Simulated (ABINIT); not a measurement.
A run of ABINIT 10.8.3 (patched build) is set up as follows.

Contents of run.abi:

```
ndtset 2

pp_dirpath "./"
pseudos "Pt.upf, Sn.upf"

acell 8.5853301607 8.5853301607 8.5853301607
rprim
     0.0000000000     0.7071067812     0.7071067812
     0.7071067812     0.0000000000     0.7071067812
     0.7071067812     0.7071067812     0.0000000000
ntypat 2
znucl 78 50
natom 3
typat 1 2 2
xred
     0.0000000000     0.0000000000     0.0000000000
     0.7500000000     0.7500000000     0.7500000000
     0.2500000000     0.2500000000     0.2500000000

ecut 42.0

ixc -116133

occopt 3
tsmear 0.00183747

nstep 100

iomode 3
prtwf 0
prteig 0
prtebands 0
prtden1 1

kptopt1 1
ngkpt1 7 7 7
nshiftk1 1
shiftk1 0.0 0.0 0.0
nband1 28
tolvrs1 1.0e-10

iscf2 -2
getden2 1
nband2 34
nbdbuf2 4
tolwfr2 1.0e-11
kptopt2 -9
ndivsm2 6
prteig2 1
kptbounds2
     0.0000000000     0.0000000000     0.0000000000
     0.5000000000     0.0000000000     0.5000000000
     0.5000000000     0.2500000000     0.7500000000
     0.3750000000     0.3750000000     0.7500000000
     0.0000000000     0.0000000000     0.0000000000
     0.5000000000     0.5000000000     0.5000000000
     0.6250000000     0.2500000000     0.6250000000
     0.5000000000     0.2500000000     0.7500000000
     0.5000000000     0.5000000000     0.5000000000
     0.3750000000     0.3750000000     0.7500000000
```

Potentials or basis: PseudoDojo NC SR PBEsol v0.4.1 standard.

Run with:

```console
$ abinit run.abi > log 2>&1
```

What does it give for the band gap on the k mesh?

None (metal or under the smearing width).

Predict the pressure.

2.0 GPa.

Levels at the corners of the path, in eV from the Fermi level:
| point | band 19 | band 20 | band 21 | band 22 | band 23 | band 24 | band 25 | band 26 | band 27 | band 28 |
| --- | --- | --- | --- | --- | --- | --- | --- | --- | --- | --- |
| Γ | -3.69 | -3.69 | -2.99 | 2.36 | 2.36 | 2.36 | 2.67 | 2.67 | 2.67 | 3.92 |
| X | -3.99 | -3.60 | -3.57 | -3.48 | -3.48 | -0.61 | 2.00 | 7.07 | 7.07 | 7.48 |
| W | -3.98 | -3.77 | -3.77 | -3.57 | -2.29 | 2.12 | 2.12 | 4.26 | 4.96 | 6.38 |
| K | -4.15 | -4.10 | -3.69 | -3.04 | -2.34 | 0.26 | 3.53 | 4.66 | 4.96 | 6.97 |
| Γ | -3.69 | -3.69 | -2.99 | 2.36 | 2.36 | 2.36 | 2.67 | 2.67 | 2.67 | 3.92 |
| L | -4.16 | -3.65 | -3.65 | -0.75 | -0.75 | 0.64 | 0.92 | 2.72 | 2.72 | 7.94 |
| U | -4.15 | -4.10 | -3.69 | -3.04 | -2.34 | 0.26 | 3.53 | 4.66 | 4.96 | 6.97 |
| W | -3.98 | -3.77 | -3.77 | -3.57 | -2.29 | 2.12 | 2.12 | 4.26 | 4.96 | 6.38 |
| L | -4.16 | -3.65 | -3.65 | -0.75 | -0.75 | 0.64 | 0.92 | 2.72 | 2.72 | 7.94 |
| K | -4.15 | -4.10 | -3.69 | -3.04 | -2.34 | 0.26 | 3.53 | 4.66 | 4.96 | 6.97 |

Caveat: spin-orbit coupling is left out, which moves the levels of the heavy elements.

Timing: the PBEsol band structure behind this (3 atoms in its input) took 8.9 min on one thread of Arm Neoverse V2. The host was shared with other jobs, which can slow a run.
